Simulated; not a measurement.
Geometry optimisation: input, command and trajectory.

```yaml
crystal:
  lattice:
    - [-3.5064853913, 3.5064853913, 2.8458476363]
    - [3.5064853913, -3.5064853913, 2.8458476363]
    - [3.5064853913, 3.5064853913, -2.8458476363]
  atoms:
    - { symbol: In, position: [0.845507449, 0.654492551, 0.5] }
    - { symbol: In, position: [0.654492551, 0.154492551, 0.808985102] }
    - { symbol: In, position: [0.345507449, 0.845507449, 0.191014898] }
    - { symbol: In, position: [0.154492551, 0.345507449, 0.5] }
    - { symbol: Ag, position: [0.25, 0.25, 0.0] }
    - { symbol: Ag, position: [0.75, 0.75, 0.0] }
basis:
  ecutwfc: 420
kpoints:
  mp_grid: { grid: [8, 8, 8] }
hamiltonian:
  xc: pbe
scf:
  occupations: { method: gaussian, width: 0.1 }
output:
  forces: true
  stress: true
  eigenvalues: true
relax:
  adjacent_minimum: "off"
  f_tol: 0.01
  max_steps: 60
  cell: { stress_tol: 0.1 }
```

```bash
dft run input.yaml --threads 1 --pin off --max-ram 2560MiB --backend cpu --events-out ev --progress --plain --runs-dir out
```

All numbers below come from an electronic-structure code, DFT PBE, scalar-relativistic, plane waves, PAW.

Of 5 frames 4 are shown, positions in Å and forces in eV/Å; the SCF threshold varies from step to step. Steps run on the plane waves of an earlier cell, with a Pulay correction in the pressure. The basis is chosen afresh for the last frame, the zero of the energies, and at times for earlier ones too; energy and pressure step there, also at an unchanged geometry.

```xyz
6
Lattice="-3.5065 3.5065 2.8458 3.5065 -3.5065 2.8458 3.5065 3.5065 -2.8458" Properties=species:S:1:pos:R:3:forces:R:3 pbc="T T T" step=1 free_energy_over_end_meV_per_atom=1.43 pressure_GPa=0.12
In    1.0835    2.4230    2.8458   -0.0144    0.0144    0.0000
In    1.0835    4.5899    0.0000   -0.0144   -0.0144    0.0000
In    2.4230   -1.0835    2.8458    0.0144    0.0144    0.0000
In    2.4230    1.0835    0.0000    0.0144   -0.0144    0.0000
Ag    0.0000    0.0000    1.4229    0.0000    0.0000    0.0000
Ag    0.0000    0.0000    4.2688    0.0000    0.0000    0.0000
6
Lattice="-3.4957 3.4957 2.8703 3.4957 -3.4957 2.8703 3.4957 3.4957 -2.8703" Properties=species:S:1:pos:R:3:forces:R:3 pbc="T T T" step=2 free_energy_over_end_meV_per_atom=0.65 pressure_GPa=-0.01
In    1.0772    2.4185    2.8703    0.0107   -0.0107    0.0000
In    1.0772    4.5729    0.0000    0.0107    0.0107    0.0000
In    2.4185   -1.0772    2.8703   -0.0107   -0.0107    0.0000
In    2.4185    1.0772    0.0000   -0.0107    0.0107    0.0000
Ag    0.0000    0.0000    1.4352    0.0000    0.0000    0.0000
Ag    0.0000    0.0000    4.3055    0.0000    0.0000    0.0000
6
Lattice="-3.4668 3.4668 2.9233 3.4668 -3.4668 2.9233 3.4668 3.4668 -2.9233" Properties=species:S:1:pos:R:3:forces:R:3 pbc="T T T" step=3 free_energy_over_end_meV_per_atom=0.16 pressure_GPa=-0.06
In    1.0753    2.3915    2.9233    0.0145   -0.0145    0.0000
In    1.0753    4.5420    0.0000    0.0145    0.0145    0.0000
In    2.3915   -1.0753    2.9233   -0.0145   -0.0145    0.0000
In    2.3915    1.0753    0.0000   -0.0145    0.0145    0.0000
Ag    0.0000    0.0000    1.4616    0.0000    0.0000    0.0000
Ag    0.0000    0.0000    4.3849    0.0000    0.0000    0.0000
6
Lattice="-3.4772 3.4772 2.9035 3.4772 -3.4772 2.9035 3.4772 3.4772 -2.9035" Properties=species:S:1:pos:R:3:forces:R:3 pbc="T T T" step=5 free_energy_over_end_meV_per_atom=0.00 pressure_GPa=-0.03
In    1.0792    2.3980    2.9035   -0.0020    0.0020    0.0000
In    1.0792    4.5563    0.0000   -0.0020   -0.0020    0.0000
In    2.3980   -1.0792    2.9035    0.0020    0.0020    0.0000
In    2.3980    1.0792    0.0000    0.0020   -0.0020    0.0000
Ag    0.0000    0.0000    1.4518    0.0000    0.0000    0.0000
Ag    0.0000    0.0000    4.3553    0.0000    0.0000    0.0000
```

It took 44 s on 1 thread of AMD EPYC 9R45 96-Core Processor (Zen 5), with other jobs on the host, peak memory 0.69 GiB.